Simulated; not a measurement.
BN:

```xyz
2
Lattice="0.0000 1.8130 1.8130 1.8130 0.0000 1.8130 1.8130 1.8130 0.0000" Properties=species:S:1:pos:R:3 pbc="T T T"
N     0.9065    0.9065    0.9065
B     0.0000    0.0000    0.0000
```

The cell is a database's computed one.

Base run:

- Program: an electronic-structure code
- Functional: r2SCAN
- Potentials or basis: all-electron LAPW, scalar-relativistic
- Cutoff: 446 eV (chosen from the basis error)
- Basis error allowed: 0.001 eV/atom
- k mesh: 13 × 13 × 13
- Occupations: fermi-dirac, width 0.05 eV
- Spin: no spin polarisation

Its results: band gap on the k mesh 5.05 eV, indirect (least direct gap 9.50 eV); pressure -5.1 GPa.

Question: The run is repeated on the same cell with these changes: functional from r2SCAN to RPBE; occupations from fermi-dirac, width 0.05 eV to gaussian, width 0.02 eV. What comes out?

Answer: Band gap on the k mesh 4.57 eV, indirect (least direct gap 8.85 eV); pressure 5.4 GPa.

Caveats: an odd mesh through Γ misses points on the zone boundary, where band edges often lie (some runs).

Wall times with 2 atoms in the input: RPBE single point, 6 s on one thread of Intel Xeon Platinum 8488C (Sapphire Rapids); r2SCAN band structure, 8.8 s on one thread of Arm Neoverse V2. This isn't a like-for-like benchmark. The hosts were shared with other jobs. The program was a development build.
